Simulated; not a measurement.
# CuF2 (P2_1/c): a series of runs, part 2 of 2

Earlier steps stand in the parts before.

**4. Relaxation of cell and atoms, PBEsol+D3(BJ)-ATM**

input.yaml reads:

```yaml
crystal:
  lattice:
    - [3.32, 0.0, 0.0]
    - [0.0, 4.54, 0.0]
    - [-2.7868682953, 0.0, 4.5589330534]
  atoms:
    - { symbol: Cu, position: [0.0, 0.5, 0.5] }
    - { symbol: Cu, position: [0.0, 0.0, 0.0] }
    - { symbol: F, position: [0.256, 0.2, 0.8] }
    - { symbol: F, position: [0.744, 0.7, 0.7] }
    - { symbol: F, position: [0.744, 0.8, 0.2] }
    - { symbol: F, position: [0.256, 0.3, 0.3] }
hamiltonian:
  xc: pbesol
  pseudopotentials: { kind: paw }
  dispersion: d3bjatm
kpoints:
  mp_grid: { grid: [9, 6, 6] }
scf:
  occupations: { method: fermi_dirac, width: 0.05 }
output:
  forces: true
  stress: true
  eigenvalues: true
  write_density: true
  write_potential: true
  elf: true
  volumetric_format: npy
relax:
  f_tol: 0.01
  max_steps: 40
  cell: { stress_tol: 0.05 }
```

Potentials or basis: built-in PAW.

Launch:

```
dft run input.yaml --threads 2 --pin off --max-ram 5632MiB --backend cpu --events-out ev --progress --plain --runs-dir out
```

Log:

```text
Warning: RAYON_NUM_THREADS=2 ignored (pool sized by the plan → 2); use --threads N
Engine: dft, x86_64-unknown-linux-gnu
Pseudopotentials: kind: paw
Pseudopotential: Cu, paw, valence charge 19, recommended cutoff 420 eV (normal), Cu.paw
Pseudopotential: F, paw, valence charge 7, recommended cutoff 420 eV (normal), F.paw
Functional definition: PBEsol
[... 228 lines left out ...]
  k-point 2: bands = ["-104.9125", "-104.9125", "-62.6972", "-62.6970", "-62.6165", "-62.6161", "-62.0294", "-62.0294", "-16.6964", "-16.3008", "-16.0313", "-15.9615", "-0.5422", "0.2572", "0.9761", "0.9773", "1.3315", "1.6010", "1.6835", "2.1256", "2.4452", "2.7206", "3.3210", "3.6142", "5.0581", "5.0596", "5.0881", "5.1568", "5.2882", "5.6041", "5.8529", "6.3561", "6.5085", "6.9656", "11.1774", "13.7008", "16.0790", "16.8570", "19.0077", "19.5119"]
  k-point 111: bands = ["-104.9123", "-104.9123", "-62.6969", "-62.6969", "-62.6183", "-62.6183", "-62.0308", "-62.0308", "-16.2500", "-16.2500", "-16.0666", "-16.0666", "-0.2618", "-0.2618", "0.6384", "0.6384", "1.0158", "1.0158", "1.7805", "1.7805", "2.7909", "2.7909", "3.4013", "3.4013", "5.0088", "5.0088", "5.2499", "5.2499", "5.4522", "5.4522", "5.7495", "5.7495", "6.7636", "6.7636", "14.8493", "14.8493", "16.6346", "16.6346", "18.5935", "18.5935"]
--- Relaxed structure (10 steps of the walk, 9 accepted, 3 SCFs on fresh bases) ---
  F+E_penalty+E_count = -16377.46307726 eV   max|allowed force component| = 5.962e-4 eV/Å   (the final SCF, on the basis selected at the relaxed cell)
  cell:  # Å, volume = 66.7043 Å³
    - [3.16373786666126, 1.5834653269099025e-17, -0.04754195904150353]
    - [2.1653411398105295e-17, 4.599497719395871, -8.634047082119461e-18]
    - [-2.7209823384747063, -2.1961948973073468e-17, 4.624871603540975]
  atoms:
    - { symbol: Cu, position: [5.551115123125783e-17, 0.49999999999999994, 0.5] }
    - { symbol: Cu, position: [-1.457435683303491e-19, -1.3333617025794568e-19, 7.92730930523988e-21] }
    - { symbol: F, position: [0.2575952062439554, 0.20635367774189967, 0.7937718623774994] }
    - { symbol: F, position: [0.7424047937560447, 0.7063536777418996, 0.7062281376225004] }
    - { symbol: F, position: [0.7424047937560446, 0.7936463222581002, 0.20622813762250045] }
    - { symbol: F, position: [0.2575952062439553, 0.29364632225810017, 0.29377186237749947] }
```

rho_z.tsv:

```text
# z_ang	rho[e/angstrom^3]
# format = dft-planar-average/11
# lattice	3.163737867	0.000000000	-0.047541959
# lattice	0.000000000	4.599497719	-0.000000000
# lattice	-2.720982338	-0.000000000	4.624871604
# sites	6
# site	29	-1.360491169	2.299748860	2.312435802
# site	29	-0.000000000	-0.000000000	0.000000000
# site	9	-1.344875510	0.949123270	3.658846365
# site	9	0.427139869	3.248872130	3.230919081
# site	9	1.787631038	3.650374449	0.918483279
# site	9	0.015615659	1.350625590	1.346410563
0.000000	1.874929e0
0.149054	1.655509e0
0.298107	1.184561e0
0.447161	7.849514e-1
0.596214	6.065955e-1
0.745268	6.210610e-1
[... 28 lines left out ...]
5.067821	1.184561e0
5.216874	1.655509e0
```

It took 2.3 min on 2 threads of AMD EPYC 7R43 (Zen 3), shared host; peak memory 0.57 GiB.

Results:

| Item | Value |
| --- | --- |
| Free energy | -16377.4631 eV |
| Relaxed volume | 11.12 Å³/atom |
| Relaxed cell | a = 3.164 Å, b = 4.599 Å, c = 5.366 Å, α = 90.00°, β = 121.33°, γ = 90.00° |
| Space group after relaxing (to 0.05 Å) | P2_1/c (No. 14) |
| Energy gained by relaxing | 6.3 meV/atom |
| Ionic steps | 12 |
| Pressure after relaxing | 0.0 GPa |
| Band gap on the k mesh | none (metal or under the smearing width) |

Step by step:
```tsv
step	energy change (eV)	largest force (eV/Å)	volume (Å³)
1	0.0000	0.2248	68.72
2	-0.0201	0.1664	68.19
3	-0.0387	0.0375	67.34
4	-0.0404	0.0038	67.19
5	-0.0416	0.0009	66.99
6	-0.0413	0.0007	67.05
7	-0.0365	0.0014	67.05
8	-0.0390	0.0018	66.70
9	-0.0387	0.0009	66.78
10	-0.0375	0.0007	66.78
11	-0.0380	0.0009	66.70
12	-0.0376	0.0008	66.70
```

Final structure:
```yaml
crystal:
  lattice:
    - [3.16374, 0.00000, -0.04754]
    - [0.00000, 4.59950, 0.00000]
    - [-2.72098, 0.00000, 4.62487]
  atoms:
    - { symbol: Cu, position: [0.00000, 0.50000, 0.50000] }
    - { symbol: Cu, position: [0.00000, 0.00000, 0.00000] }
    - { symbol: F, position: [0.25760, 0.20635, 0.79377] }
    - { symbol: F, position: [0.74240, 0.70635, 0.70623] }
    - { symbol: F, position: [0.74240, 0.79365, 0.20623] }
    - { symbol: F, position: [0.25760, 0.29365, 0.29377] }
```

Caveat: the plane-wave basis is chosen anew once the cell has moved, so the energies of steps on either side of that aren't comparable; the pressure holds a Pulay correction of +0.8 GPa for the finite cutoff; the run has no spin polarisation; semilocal functionals often make such compounds metallic where correlation or magnetic order opens a gap, which also shifts bond lengths; pairwise dispersion overbinds metals, which lowers pressure and volume; the PAW data sets come from PBE, with cores solved anew for the run's functional, which leaves a small shift of forces and pressure. With open d or f shells a metallic result of PBEsol can be an artefact of self-interaction; +U or a hybrid may open a gap.

**5. Relaxation of cell and atoms, PBEsol+D4**

input.yaml: that of step 4 with these lines changed.

```diff
@@ -15,3 +15,3 @@
   pseudopotentials: { kind: paw }
-  dispersion: d3bjatm
+  dispersion: d4
 kpoints:
```

Launch:

```
dft run input.yaml --threads 2 --pin off --max-ram 5632MiB --backend cpu --events-out ev --progress --plain --runs-dir out
```

Wall time 2.1 min (2 threads of AMD EPYC 7R43 (Zen 3), shared host); peak memory 0.58 GiB.

It converged, with:

| Property | Result |
| --- | --- |
| Free energy | -16377.3869 eV |
| Relaxed volume | 11.17 Å³/atom |
| Relaxed cell | a = 3.184 Å, b = 4.598 Å, c = 5.355 Å, α = 90.00°, β = 121.22°, γ = 90.00° |
| Space group after relaxing (to 0.05 Å) | P2_1/c (No. 14) |
| Energy gained by relaxing | 5.6 meV/atom |
| Ionic steps | 11 |
| Pressure after relaxing | 0.0 GPa |
| Band gap on the k mesh | none (metal or under the smearing width) |

Step by step:
```
step  energy change (eV)  largest force (eV/Å)  volume (Å³)
   1              0.0000                0.2274        68.72
   2             -0.0185                0.1686        68.25
   3             -0.0356                0.0351        67.51
   4             -0.0363                0.0110        67.45
   5             -0.0377                0.0074        67.20
   6             -0.0371                0.0010        67.33
   7             -0.0330                0.0010        67.33
   8             -0.0349                0.0006        67.07
   9             -0.0337                0.0006        67.07
  10             -0.0340                0.0002        67.03
  11             -0.0338                0.0002        67.03
```

Final structure:
```yaml
crystal:
  lattice:
    - [3.18344, 0.00000, -0.03673]
    - [0.00000, 4.59828, 0.00000]
    - [-2.72267, 0.00000, 4.61065]
  atoms:
    - { symbol: Cu, position: [0.00000, 0.50000, 0.50000] }
    - { symbol: Cu, position: [0.00000, 0.00000, 0.00000] }
    - { symbol: F, position: [0.25425, 0.20652, 0.79358] }
    - { symbol: F, position: [0.74575, 0.70652, 0.70642] }
    - { symbol: F, position: [0.74575, 0.79348, 0.20642] }
    - { symbol: F, position: [0.25425, 0.29348, 0.29358] }
```

Levels at points of the mesh, in eV from the Fermi level:
```tsv
k point	band 31	band 32	band 33	band 34	band 35	band 36
(0.00, 0.00, 0.00)	-0.82	-0.17	-0.05	0.78	3.18	8.72
(0.00, 0.00, -0.50)	-0.42	-0.42	-0.05	-0.05	5.78	5.78
(0.00, -0.50, 0.00)	-0.45	-0.45	0.00	0.00	5.77	5.77
(0.00, -0.50, -0.50)	-0.66	-0.66	-0.01	-0.01	7.11	7.11
```

Caveat: the plane-wave basis is chosen anew once the cell has moved, so the energies of steps on either side of that aren't comparable; the pressure holds a Pulay correction of +0.8 GPa for the finite cutoff; the run has no spin polarisation; semilocal functionals often make such compounds metallic where correlation or magnetic order opens a gap, which also shifts bond lengths; pairwise dispersion overbinds metals, which lowers pressure and volume; the PAW data sets come from PBE, with cores solved anew for the run's functional, which leaves a small shift of forces and pressure.

**6. The runs side by side**

```tsv
level	gap on the mesh (eV)	pressure (GPa)	relaxed volume (Å³/atom)
PBEsol	none	0.0	11.37
PBEsol+D3(BJ)	none	0.0	11.07
PBEsol+D3(BJ)-ATM	none	0.0	11.12
PBEsol+D4	none	0.0	11.17
```

Alike in all rows: task relaxation of cell and atoms; potentials or basis built-in PAW; no spin polarisation; cell relaxed; k mesh 9 × 6 × 6; cutoff (eV) 420; smearing fermi-dirac 0.05 eV.

Caveats: the plane-wave basis is chosen anew once the cell has moved, so the energies of steps on either side of that aren't comparable; the run has no spin polarisation; semilocal functionals often make such compounds metallic where correlation or magnetic order opens a gap, which also shifts bond lengths; the PAW data sets come from PBE, with cores solved anew for the run's functional, which leaves a small shift of forces and pressure; pairwise dispersion overbinds metals, which lowers pressure and volume (some runs).

Total energies depend on the potentials used, so only differences within one code and one set of settings carry meaning.
